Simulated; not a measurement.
# MgSe: how strain makes field gradients

```xyz
4
Lattice="4.2215 0.0000 0.0000 -2.1107 3.6559 0.0000 0.0000 0.0000 6.8167" Properties=species:S:1:pos:R:3 pbc="T T T"
Mg    2.1107    1.2186    3.3969
Mg    0.0000    2.4373    6.8052
Se    2.1107    1.2186    5.9761
Se    0.0000    2.4373    2.5678
```

Atom numbers follow the list: Mg1, Mg2, Se3, Se4.

The cell is the one relaxed in the Materials Project (mp-1018040), not relaxed further here; entries there can be hypothetical.

Level of theory: DFT, PBEsol, all-electron PAW with datasets made for the crystal, scalar-relativistic.

The runs use a Γ-centred 7×7×4 k mesh, Fermi–Dirac smearing of 0.01 eV, cutoff 160 eV (chosen by the program for this cell), no spin polarisation.

The strain is applied along the Cartesian axes of the cell as listed (the other components stay zero). Fractional coordinates are held (clamped ions).

The columns are Cartesian components of the electric field gradient at the nuclei, in 10²¹ V/m².

Only quantities that a quadratic follows smoothly over the whole series are listed; rougher ones are left out.

| εzz | Vzz at Mg1 | Vzz at Se3 |
| --- | --- | --- |
| -0.0300 | -0.24 | -1.54 |
| -0.0200 | -0.13 | -1.03 |
| -0.0100 | -0.02 | -0.55 |
| 0.0000 | 0.08 | -0.08 |
| 0.0100 | 0.18 | 0.36 |
| 0.0300 | 0.37 | 1.19 |

Q: Fit the series and give the gradient–strain slopes.

A: Least-squares fits y = p0 + p1 x + p2 x² to the rows give Vzz at Mg1: p1 = 10.2, p2 = -18; Vzz at Se3: p1 = 45.5, p2 = -100. The slopes p1 are in 10²¹ V/m² per unit strain, for clamped ions.

Q: One run, at εzz = 0.0200, is withheld. Predict its row.

A: The fits give 0.28, 0.79; the run gave 0.27, 0.78.

Time and hardware: 6 timed runs behind this (inputs of 4 atoms) took 8.8 to 30 s of wall time each (median 9.1 s), on one thread of Arm Neoverse V1 or Arm Neoverse V2. Launch command: `dft run input.yaml --threads 1 --pin off --max-ram 6144MiB --backend cpu --events-out ev --progress --plain --runs-dir out`. The hosts were shared, and the program was a development build.
